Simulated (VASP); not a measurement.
# CsBr (Pm-3m) in VASP: notebook, part 5 of 7

VASP 6.6.1. Earlier steps stand in the parts before.

## 63. Equation of state, PBE, 39.25 Å³/atom

INCAR

```
SYSTEM = CsBr
PREC     = Normal         ! precision mode
ENCUT    = 400            ! plane-wave cutoff, eV
EDIFF    = 1E-4           ! SCF threshold, eV
ISMEAR   = 0              ! smearing method
SIGMA    = 0.05           ! smearing width, eV
LREAL    = Auto         
LASPH    = .TRUE.         ! aspherical terms in the spheres
NELM     = 100            ! most SCF steps
ALGO     = Normal         ! electronic algorithm
ISIF     = 2              ! what is computed and relaxed
LWAVE    = .FALSE.        ! write WAVECAR
LCHARG   = .FALSE.        ! write CHGCAR
GGA      = PE             ! functional
ADDGRID  = .FALSE.
```

KPOINTS

```
regular mesh
0
G
  4 4 4
  0 0 0
```

POSCAR

```
CsBr
1.0
    4.2819260788      0.0000000000      0.0000000000
    0.0000000000      4.2819260788      0.0000000000
    0.0000000000      0.0000000000      4.2819260788
Cs Br
1 1
Direct
    0.0000000000      0.0000000000      0.0000000000
    0.5000000000      0.5000000000      0.5000000000
```

Potentials or basis: VASP PAW PBE potentials, release 64 (Cs_sv, Br).

On the command line:

```console
cat potpaw_PBE.64/Cs_sv/POTCAR potpaw_PBE.64/Br/POTCAR > POTCAR
mpirun -np 1 vasp_std > vasp.out
```

Run time: 4.6 s. Hardware: 1 thread of AMD EPYC 7R13 (Zen 3), shared host; peak memory 0.11 GiB.

These settings aren't checked as converged: the numbers below hold their error.

What came out:

| Property | Result |
| --- | --- |
| Free energy | -6.0010 eV |
| Pressure | 1.0 GPa |
| Band gap on the k mesh | 4.52 eV, direct |

Caveat: spin-orbit coupling is left out, which moves the levels of the heavy elements.

## 64. Equation of state, PBE, 41.68 Å³/atom

INCAR is that of step 63.

KPOINTS is that of step 63.

POSCAR

```
CsBr
1.0
    4.3684529483      0.0000000000      0.0000000000
    0.0000000000      4.3684529483      0.0000000000
    0.0000000000      0.0000000000      4.3684529483
Cs Br
1 1
Direct
    0.0000000000      0.0000000000      0.0000000000
    0.5000000000      0.5000000000      0.5000000000
```

On the command line:

```console
cat potpaw_PBE.64/Cs_sv/POTCAR potpaw_PBE.64/Br/POTCAR > POTCAR
mpirun -np 1 vasp_std > vasp.out
```

It took 6 s on 1 thread of AMD EPYC 7R13 (Zen 3), shared host; peak memory 0.1 GiB.

These settings aren't checked as converged: the numbers below hold their error.

What came out:

```yaml
Free_energy: -6.0221 eV
Pressure: 0.1 GPa
Band_gap_on_the_k_mesh: 4.29 eV, indirect (least direct gap 4.31 eV)
```

Caveat: spin-orbit coupling is left out, which moves the levels of the heavy elements.

## 65. Equation of state, PBE, 39.25 Å³/atom

INCAR

```
SYSTEM = CsBr
PREC     = Accurate       ! precision mode
ENCUT    = 300            ! plane-wave cutoff, eV
EDIFF    = 1E-6           ! SCF threshold, eV
ISMEAR   = 0              ! smearing method
SIGMA    = 0.05           ! smearing width, eV
LREAL    = .FALSE.        ! projectors in reciprocal space
LASPH    = .TRUE.         ! aspherical terms in the spheres
NELM     = 100            ! most SCF steps
ALGO     = Normal         ! electronic algorithm
ISIF     = 2              ! what is computed and relaxed
LWAVE    = .FALSE.        ! write WAVECAR
LCHARG   = .FALSE.        ! write CHGCAR
GGA      = PE             ! functional
ADDGRID  = .FALSE.
```

KPOINTS

```
regular mesh
0
G
  5 5 5
  0 0 0
```

POSCAR

```
CsBr
1.0
    4.2819260788      0.0000000000      0.0000000000
    0.0000000000      4.2819260788      0.0000000000
    0.0000000000      0.0000000000      4.2819260788
Cs Br
1 1
Direct
    0.0000000000      0.0000000000      0.0000000000
    0.5000000000      0.5000000000      0.5000000000
```

On the command line:

```console
cat potpaw_PBE.64/Cs_sv/POTCAR potpaw_PBE.64/Br/POTCAR > POTCAR
mpirun -np 1 vasp_std > vasp.out
```

It took 5.7 s on 1 thread of AMD EPYC 7R13 (Zen 3), shared host; peak memory 0.1 GiB.

These settings aren't checked as converged: the numbers below hold their error.

What came out:

```yaml
Free_energy: -6.0031 eV
Pressure: 1.1 GPa
Band_gap_on_the_k_mesh: 4.53 eV, direct
```

Caveat: spin-orbit coupling is left out, which moves the levels of the heavy elements.

## 66. Equation of state, PBE, 41.68 Å³/atom

INCAR is that of step 65.

KPOINTS is that of step 65.

POSCAR

```
CsBr
1.0
    4.3684529483      0.0000000000      0.0000000000
    0.0000000000      4.3684529483      0.0000000000
    0.0000000000      0.0000000000      4.3684529483
Cs Br
1 1
Direct
    0.0000000000      0.0000000000      0.0000000000
    0.5000000000      0.5000000000      0.5000000000
```

Potentials or basis: VASP PAW PBE potentials, release 64 (Cs_sv, Br).

On the command line:

```console
cat potpaw_PBE.64/Cs_sv/POTCAR potpaw_PBE.64/Br/POTCAR > POTCAR
mpirun -np 1 vasp_std > vasp.out
```

Run time: 6 s. Hardware: 1 thread of AMD EPYC 7R13 (Zen 3), shared host; peak memory 0.12 GiB.

The run converged, but some of its settings lie outside the range that counts as converged, so its numbers aren't taken as properties of the crystal.

What came out:

* Free energy: -6.0235 eV
* Pressure: 0.2 GPa
* Band gap on the k mesh: 4.31 eV, direct

Caveat: spin-orbit coupling is left out, which moves the levels of the heavy elements.

## 67. Equation of state, PBE, 39.25 Å³/atom

INCAR, as its differences from that of step 66:

```diff
@@ -2,3 +2,3 @@
 PREC     = Accurate       ! precision mode
-ENCUT    = 300            ! plane-wave cutoff, eV
+ENCUT    = 500            ! plane-wave cutoff, eV
 EDIFF    = 1E-6           ! SCF threshold, eV
```

KPOINTS

```
regular mesh
0
G
  4 4 4
  0 0 0
```

POSCAR

```
CsBr
1.0
    4.2819260788      0.0000000000      0.0000000000
    0.0000000000      4.2819260788      0.0000000000
    0.0000000000      0.0000000000      4.2819260788
Cs Br
1 1
Direct
    0.0000000000      0.0000000000      0.0000000000
    0.5000000000      0.5000000000      0.5000000000
```

On the command line:

```console
cat potpaw_PBE.64/Cs_sv/POTCAR potpaw_PBE.64/Br/POTCAR > POTCAR
mpirun -np 1 vasp_std > vasp.out
```

Run time: 8.2 s. Hardware: 1 thread of AMD EPYC 7R13 (Zen 3), shared host; peak memory 0.14 GiB.

These settings aren't checked as converged: the numbers below hold their error.

Results:

```
Free energy            : -6.0018 eV
Pressure               : 1.2 GPa
Band gap on the k mesh : 4.53 eV, direct
```

Caveat: spin-orbit coupling is left out, which moves the levels of the heavy elements.

## 68. Equation of state, PBE, 41.68 Å³/atom

INCAR is that of step 67.

KPOINTS is that of step 67.

POSCAR

```
CsBr
1.0
    4.3684529483      0.0000000000      0.0000000000
    0.0000000000      4.3684529483      0.0000000000
    0.0000000000      0.0000000000      4.3684529483
Cs Br
1 1
Direct
    0.0000000000      0.0000000000      0.0000000000
    0.5000000000      0.5000000000      0.5000000000
```

On the command line:

```console
cat potpaw_PBE.64/Cs_sv/POTCAR potpaw_PBE.64/Br/POTCAR > POTCAR
mpirun -np 1 vasp_std > vasp.out
```

Run time: 8.1 s. Hardware: 1 thread of AMD EPYC 7R13 (Zen 3), shared host; peak memory 0.14 GiB.

The run converged, but some of its settings lie outside the range that counts as converged, so its numbers aren't taken as properties of the crystal.

What came out:

```yaml
Free_energy: -6.0223 eV
Pressure: 0.2 GPa
Band_gap_on_the_k_mesh: 4.29 eV, indirect (least direct gap 4.31 eV)
```

Caveat: spin-orbit coupling is left out, which moves the levels of the heavy elements.

## 69. Equation of state, PBE, 39.25 Å³/atom

INCAR, as its differences from that of step 68:

```diff
@@ -2,3 +2,3 @@
 PREC     = Accurate       ! precision mode
-ENCUT    = 500            ! plane-wave cutoff, eV
+ENCUT    = 350            ! plane-wave cutoff, eV
 EDIFF    = 1E-6           ! SCF threshold, eV
```

KPOINTS

```
regular mesh
0
G
  5 5 5
  0 0 0
```

POSCAR

```
CsBr
1.0
    4.2819260788      0.0000000000      0.0000000000
    0.0000000000      4.2819260788      0.0000000000
    0.0000000000      0.0000000000      4.2819260788
Cs Br
1 1
Direct
    0.0000000000      0.0000000000      0.0000000000
    0.5000000000      0.5000000000      0.5000000000
```

Potentials or basis: VASP PAW PBE potentials, release 64 (Cs_sv, Br).

On the command line:

```console
cat potpaw_PBE.64/Cs_sv/POTCAR potpaw_PBE.64/Br/POTCAR > POTCAR
mpirun -np 1 vasp_std > vasp.out
```

Run time: 6.4 s. Hardware: 1 thread of AMD EPYC 7R13 (Zen 3), shared host; peak memory 0.12 GiB.

These settings aren't checked as converged: the numbers below hold their error.

What came out:

| Property | Result |
| --- | --- |
| Free energy | -6.0024 eV |
| Pressure | 1.1 GPa |
| Band gap on the k mesh | 4.53 eV, direct |

Caveat: spin-orbit coupling is left out, which moves the levels of the heavy elements.

## 70. Equation of state, PBE, 41.68 Å³/atom

INCAR is that of step 69.

KPOINTS is that of step 69.

POSCAR

```
CsBr
1.0
    4.3684529483      0.0000000000      0.0000000000
    0.0000000000      4.3684529483      0.0000000000
    0.0000000000      0.0000000000      4.3684529483
Cs Br
1 1
Direct
    0.0000000000      0.0000000000      0.0000000000
    0.5000000000      0.5000000000      0.5000000000
```

On the command line:

```console
cat potpaw_PBE.64/Cs_sv/POTCAR potpaw_PBE.64/Br/POTCAR > POTCAR
mpirun -np 1 vasp_std > vasp.out
```

It took 7.4 s on 1 thread of AMD EPYC 7R13 (Zen 3), shared host; peak memory 0.12 GiB.

These settings aren't checked as converged: the numbers below hold their error.

Results:

| Item | Value |
| --- | --- |
| Free energy | -6.0228 eV |
| Pressure | 0.2 GPa |
| Band gap on the k mesh | 4.31 eV, direct |

Caveat: spin-orbit coupling is left out, which moves the levels of the heavy elements.

## 71. Equation of state, PBE, 39.25 Å³/atom

INCAR, as its differences from that of step 70:

```diff
@@ -2,3 +2,3 @@
 PREC     = Accurate       ! precision mode
-ENCUT    = 350            ! plane-wave cutoff, eV
+ENCUT    = 600            ! plane-wave cutoff, eV
 EDIFF    = 1E-6           ! SCF threshold, eV
```

KPOINTS

```
regular mesh
0
G
  4 4 4
  0 0 0
```

POSCAR

```
CsBr
1.0
    4.2819260788      0.0000000000      0.0000000000
    0.0000000000      4.2819260788      0.0000000000
    0.0000000000      0.0000000000      4.2819260788
Cs Br
1 1
Direct
    0.0000000000      0.0000000000      0.0000000000
    0.5000000000      0.5000000000      0.5000000000
```

On the command line:

```console
cat potpaw_PBE.64/Cs_sv/POTCAR potpaw_PBE.64/Br/POTCAR > POTCAR
mpirun -np 1 vasp_std > vasp.out
```

It took 11 s on 1 thread of AMD EPYC 7R13 (Zen 3), shared host; peak memory 0.17 GiB.

These settings aren't checked as converged: the numbers below hold their error.

Results:

```
Free energy            : -6.0017 eV
Pressure               : 1.2 GPa
Band gap on the k mesh : 4.53 eV, direct
```

Caveat: spin-orbit coupling is left out, which moves the levels of the heavy elements.

## 72. Equation of state, PBE, 41.68 Å³/atom

INCAR is that of step 71.

KPOINTS is that of step 71.

POSCAR

```
CsBr
1.0
    4.3684529483      0.0000000000      0.0000000000
    0.0000000000      4.3684529483      0.0000000000
    0.0000000000      0.0000000000      4.3684529483
Cs Br
1 1
Direct
    0.0000000000      0.0000000000      0.0000000000
    0.5000000000      0.5000000000      0.5000000000
```

Potentials or basis: VASP PAW PBE potentials, release 64 (Cs_sv, Br).

On the command line:

```console
cat potpaw_PBE.64/Cs_sv/POTCAR potpaw_PBE.64/Br/POTCAR > POTCAR
mpirun -np 1 vasp_std > vasp.out
```

It took 12 s on 1 thread of AMD EPYC 7R13 (Zen 3), shared host; peak memory 0.17 GiB.

The run converged, but some of its settings lie outside the range that counts as converged, so its numbers aren't taken as properties of the crystal.

Results:

```
Free energy            : -6.0223 eV
Pressure               : 0.2 GPa
Band gap on the k mesh : 4.29 eV, indirect (least direct gap 4.31 eV)
```

Caveat: spin-orbit coupling is left out, which moves the levels of the heavy elements.

## 73. Equation of state, PBE, 39.25 Å³/atom

INCAR, as its differences from that of step 72:

```diff
@@ -2,3 +2,3 @@
 PREC     = Accurate       ! precision mode
-ENCUT    = 600            ! plane-wave cutoff, eV
+ENCUT    = 400            ! plane-wave cutoff, eV
 EDIFF    = 1E-6           ! SCF threshold, eV
```

KPOINTS

```
regular mesh
0
G
  5 5 5
  0 0 0
```

POSCAR

```
CsBr
1.0
    4.2819260788      0.0000000000      0.0000000000
    0.0000000000      4.2819260788      0.0000000000
    0.0000000000      0.0000000000      4.2819260788
Cs Br
1 1
Direct
    0.0000000000      0.0000000000      0.0000000000
    0.5000000000      0.5000000000      0.5000000000
```

On the command line:

```console
cat potpaw_PBE.64/Cs_sv/POTCAR potpaw_PBE.64/Br/POTCAR > POTCAR
mpirun -np 1 vasp_std > vasp.out
```

Wall time 6.3 s (1 thread of AMD EPYC 7R13 (Zen 3), shared host); peak memory 0.12 GiB.

These settings aren't checked as converged: the numbers below hold their error.

Results:

| Item | Value |
| --- | --- |
| Free energy | -6.0024 eV |
| Pressure | 1.1 GPa |
| Band gap on the k mesh | 4.53 eV, direct |

Caveat: spin-orbit coupling is left out, which moves the levels of the heavy elements.

## 74. Equation of state, PBE, 41.68 Å³/atom

INCAR is that of step 73.

KPOINTS is that of step 73.

POSCAR

```
CsBr
1.0
    4.3684529483      0.0000000000      0.0000000000
    0.0000000000      4.3684529483      0.0000000000
    0.0000000000      0.0000000000      4.3684529483
Cs Br
1 1
Direct
    0.0000000000      0.0000000000      0.0000000000
    0.5000000000      0.5000000000      0.5000000000
```

On the command line:

```console
cat potpaw_PBE.64/Cs_sv/POTCAR potpaw_PBE.64/Br/POTCAR > POTCAR
mpirun -np 1 vasp_std > vasp.out
```

Wall time 6.9 s (1 thread of AMD EPYC 7R13 (Zen 3), shared host); peak memory 0.12 GiB.

These settings aren't checked as converged: the numbers below hold their error.

Results:

```
Free energy            : -6.0228 eV
Pressure               : 0.2 GPa
Band gap on the k mesh : 4.31 eV, direct
```

Caveat: spin-orbit coupling is left out, which moves the levels of the heavy elements.

## 75. Equation of state, PBE, 39.25 Å³/atom

INCAR, as its differences from that of step 74:

```diff
@@ -2,3 +2,3 @@
 PREC     = Accurate       ! precision mode
-ENCUT    = 400            ! plane-wave cutoff, eV
+ENCUT    = 500            ! plane-wave cutoff, eV
 EDIFF    = 1E-6           ! SCF threshold, eV
```

KPOINTS is that of step 74.

POSCAR

```
CsBr
1.0
    4.2819260788      0.0000000000      0.0000000000
    0.0000000000      4.2819260788      0.0000000000
    0.0000000000      0.0000000000      4.2819260788
Cs Br
1 1
Direct
    0.0000000000      0.0000000000      0.0000000000
    0.5000000000      0.5000000000      0.5000000000
```

Potentials or basis: VASP PAW PBE potentials, release 64 (Cs_sv, Br).

On the command line:

```console
cat potpaw_PBE.64/Cs_sv/POTCAR potpaw_PBE.64/Br/POTCAR > POTCAR
mpirun -np 1 vasp_std > vasp.out
```

Wall time 10 s (1 thread of AMD EPYC 7R13 (Zen 3), shared host); peak memory 0.14 GiB.

The run converged, but some of its settings lie outside the range that counts as converged, so its numbers aren't taken as properties of the crystal.

What came out:

```
Free energy            : -6.0028 eV
Pressure               : 1.2 GPa
Band gap on the k mesh : 4.53 eV, direct
```

Caveat: spin-orbit coupling is left out, which moves the levels of the heavy elements.

## 76. Equation of state, PBE, 41.68 Å³/atom

INCAR is that of step 75.

KPOINTS is that of step 75.

POSCAR

```
CsBr
1.0
    4.3684529483      0.0000000000      0.0000000000
    0.0000000000      4.3684529483      0.0000000000
    0.0000000000      0.0000000000      4.3684529483
Cs Br
1 1
Direct
    0.0000000000      0.0000000000      0.0000000000
    0.5000000000      0.5000000000      0.5000000000
```

On the command line:

```console
cat potpaw_PBE.64/Cs_sv/POTCAR potpaw_PBE.64/Br/POTCAR > POTCAR
mpirun -np 1 vasp_std > vasp.out
```

It took 8.7 s on 1 thread of AMD EPYC 7R13 (Zen 3), shared host; peak memory 0.14 GiB.

The run converged, but some of its settings lie outside the range that counts as converged, so its numbers aren't taken as properties of the crystal.

Results:

* Free energy: -6.0232 eV
* Pressure: 0.2 GPa
* Band gap on the k mesh: 4.32 eV, direct

Caveat: spin-orbit coupling is left out, which moves the levels of the heavy elements.

## 77. Equation of state, PBE, 39.25 Å³/atom

INCAR, as its differences from that of step 76:

```diff
@@ -2,3 +2,3 @@
 PREC     = Accurate       ! precision mode
-ENCUT    = 500            ! plane-wave cutoff, eV
+ENCUT    = 200            ! plane-wave cutoff, eV
 EDIFF    = 1E-6           ! SCF threshold, eV
```

KPOINTS

```
regular mesh
0
G
  8 8 8
  0 0 0
```

POSCAR

```
CsBr
1.0
    4.2819260788      0.0000000000      0.0000000000
    0.0000000000      4.2819260788      0.0000000000
    0.0000000000      0.0000000000      4.2819260788
Cs Br
1 1
Direct
    0.0000000000      0.0000000000      0.0000000000
    0.5000000000      0.5000000000      0.5000000000
```

On the command line:

```console
cat potpaw_PBE.64/Cs_sv/POTCAR potpaw_PBE.64/Br/POTCAR > POTCAR
mpirun -np 1 vasp_std > vasp.out
```

Wall time 6 s (1 thread of AMD EPYC 7R13 (Zen 3), shared host); peak memory 0.09 GiB.

The run converged, but a check on its numbers failed (symmetry, net force, bounds or a known fault of this set-up), so they aren't taken as properties of the crystal.

Caveat: the cutoff lies under the usual one of these potentials, so the numbers hold a large basis-set error; spin-orbit coupling is left out, which moves the levels of the heavy elements.

## 78. Equation of state, PBE, 41.68 Å³/atom

INCAR is that of step 77.

KPOINTS is that of step 77.

POSCAR

```
CsBr
1.0
    4.3684529483      0.0000000000      0.0000000000
    0.0000000000      4.3684529483      0.0000000000
    0.0000000000      0.0000000000      4.3684529483
Cs Br
1 1
Direct
    0.0000000000      0.0000000000      0.0000000000
    0.5000000000      0.5000000000      0.5000000000
```

Potentials or basis: VASP PAW PBE potentials, release 64 (Cs_sv, Br).

On the command line:

```console
cat potpaw_PBE.64/Cs_sv/POTCAR potpaw_PBE.64/Br/POTCAR > POTCAR
mpirun -np 1 vasp_std > vasp.out
```

It took 6.8 s on 1 thread of AMD EPYC 7R13 (Zen 3), shared host; peak memory 0.09 GiB.

The run converged, but a check on its numbers failed (symmetry, net force, bounds or a known fault of this set-up), so they aren't taken as properties of the crystal.

Caveat: the cutoff lies under the usual one of these potentials, so the numbers hold a large basis-set error; spin-orbit coupling is left out, which moves the levels of the heavy elements.

## 79. Equation of state, PBE, 39.25 Å³/atom

INCAR, as its differences from that of step 78:

```diff
@@ -2,3 +2,3 @@
 PREC     = Accurate       ! precision mode
-ENCUT    = 200            ! plane-wave cutoff, eV
+ENCUT    = 900            ! plane-wave cutoff, eV
 EDIFF    = 1E-6           ! SCF threshold, eV
```

KPOINTS

```
regular mesh
0
G
  4 4 4
  0 0 0
```

POSCAR

```
CsBr
1.0
    4.2819260788      0.0000000000      0.0000000000
    0.0000000000      4.2819260788      0.0000000000
    0.0000000000      0.0000000000      4.2819260788
Cs Br
1 1
Direct
    0.0000000000      0.0000000000      0.0000000000
    0.5000000000      0.5000000000      0.5000000000
```

On the command line:

```console
cat potpaw_PBE.64/Cs_sv/POTCAR potpaw_PBE.64/Br/POTCAR > POTCAR
mpirun -np 1 vasp_std > vasp.out
```

It took 20 s on 1 thread of AMD EPYC 7R13 (Zen 3), shared host; peak memory 0.22 GiB.

The run converged, but some of its settings lie outside the range that counts as converged, so its numbers aren't taken as properties of the crystal.

What came out:

```yaml
Free_energy: -6.0015 eV
Pressure: 1.2 GPa
Band_gap_on_the_k_mesh: 4.53 eV, direct
```

Caveat: spin-orbit coupling is left out, which moves the levels of the heavy elements.

## 80. Equation of state, PBE, 41.68 Å³/atom

INCAR is that of step 79.

KPOINTS is that of step 79.

POSCAR

```
CsBr
1.0
    4.3684529483      0.0000000000      0.0000000000
    0.0000000000      4.3684529483      0.0000000000
    0.0000000000      0.0000000000      4.3684529483
Cs Br
1 1
Direct
    0.0000000000      0.0000000000      0.0000000000
    0.5000000000      0.5000000000      0.5000000000
```

On the command line:

```console
cat potpaw_PBE.64/Cs_sv/POTCAR potpaw_PBE.64/Br/POTCAR > POTCAR
mpirun -np 1 vasp_std > vasp.out
```

Wall time 26 s (1 thread of AMD EPYC 7R13 (Zen 3), shared host); peak memory 0.29 GiB.

The run converged, but some of its settings lie outside the range that counts as converged, so its numbers aren't taken as properties of the crystal.

Results:

- Free energy: -6.0220 eV
- Pressure: 0.2 GPa
- Band gap on the k mesh: 4.29 eV, indirect (least direct gap 4.31 eV)

Caveat: spin-orbit coupling is left out, which moves the levels of the heavy elements.

## 81. Equation of state, PBE, 39.25 Å³/atom

INCAR, as its differences from that of step 80:

```diff
@@ -2,3 +2,3 @@
 PREC     = Accurate       ! precision mode
-ENCUT    = 900            ! plane-wave cutoff, eV
+ENCUT    = 300            ! plane-wave cutoff, eV
 EDIFF    = 1E-6           ! SCF threshold, eV
```

KPOINTS

```
regular mesh
0
G
  8 8 8
  0 0 0
```

POSCAR

```
CsBr
1.0
    4.2819260788      0.0000000000      0.0000000000
    0.0000000000      4.2819260788      0.0000000000
    0.0000000000      0.0000000000      4.2819260788
Cs Br
1 1
Direct
    0.0000000000      0.0000000000      0.0000000000
    0.5000000000      0.5000000000      0.5000000000
```

Potentials or basis: VASP PAW PBE potentials, release 64 (Cs_sv, Br).

On the command line:

```console
cat potpaw_PBE.64/Cs_sv/POTCAR potpaw_PBE.64/Br/POTCAR > POTCAR
mpirun -np 1 vasp_std > vasp.out
```

Run time: 8.8 s. Hardware: 1 thread of AMD EPYC 7R13 (Zen 3), shared host; peak memory 0.11 GiB.

These settings aren't checked as converged: the numbers below hold their error.

Results:

```yaml
Free_energy: -6.0032 eV
Pressure: 1.1 GPa
Band_gap_on_the_k_mesh: 4.53 eV, direct
```

Caveat: spin-orbit coupling is left out, which moves the levels of the heavy elements.

(Part 5 of 7 ends here.)
